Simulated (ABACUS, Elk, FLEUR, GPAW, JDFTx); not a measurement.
# SnSe: energy against volume and a worked fit

It takes space group Fm-3m (No. 225, cubic). The conventional cell has a = 6.020 Å, b = 6.020 Å, c = 6.020 Å, α = 90.00°, β = 90.00°, γ = 90.00°. Around Sn (site symmetry m-3m) lie 6 Se at 3.01 Å. Se (site symmetry m-3m) has 6 Sn at 3.01 Å as nearest neighbours.

Measurements of this composition are mostly on another form, of space group No. 62.

The cell was scaled at fixed shape and fractions and run with JDFTx, PseudoDojo-SR-PBEsol-0.4.1-standard with smoothed tails, cutoff 1170 eV; PBEsol, k mesh 8 × 8 × 8 on the cell of 2 atoms, fermi-dirac occupations of 0.05 eV, no spin polarisation, no spin-orbit coupling. Energies are those that the program minimises, any entropy of the smearing included.

| V (Å³/atom) | energy over the lowest row (meV/atom) |
| --- | --- |
| 25.6346 | 2.90 |
| 26.1801 | 0.00 |
| 26.7255 | 1.17 |
| 27.2709 | 5.97 |
| 27.8163 | ? |
| 28.3617 | 25.02 |
| 28.9072 | 38.62 |

Question: Fit the third-order Birch-Murnaghan form, give V0, B0 and B′, and predict the energy left open.

Answer: With y = (V0/V)^(2/3), E = E0 + (9 V0 B0/16) [(y - 1)³ B′ + (y - 1)² (6 - 4y)]. Least squares through the rows shown give V0 = 26.2875 Å³/atom, E0 = -0.08 meV, B0 = 56.24 GPa (1 eV/Å³ = 160.218 GPa) and B′ = 4.33, with a largest miss of 0.01 meV. At V = 27.8163 the form with these constants gives 14.03 meV; the run gave 14.04 meV an atom. Other set-ups at this level, from all their volumes (Å³/atom, GPa): ABACUS, PseudoDojo NC SR 0.4.1 PBEsol standard, plane waves: V0 26.288, B0 56.31; Elk, all-electron APW+lo, large basis: V0 26.270, B0 56.08; FLEUR, all-electron, FLAPW: V0 26.277, B0 55.98; GPAW, PAW data sets generated for this functional: V0 26.194, B0 56.5.

Wall-clock times with 2 atoms in the input, where recorded: PBEsol equation of state in GPAW, 99 s on one thread of Arm Neoverse V2. Each time covers all that its run computed. The hosts were shared, so the times are rough.
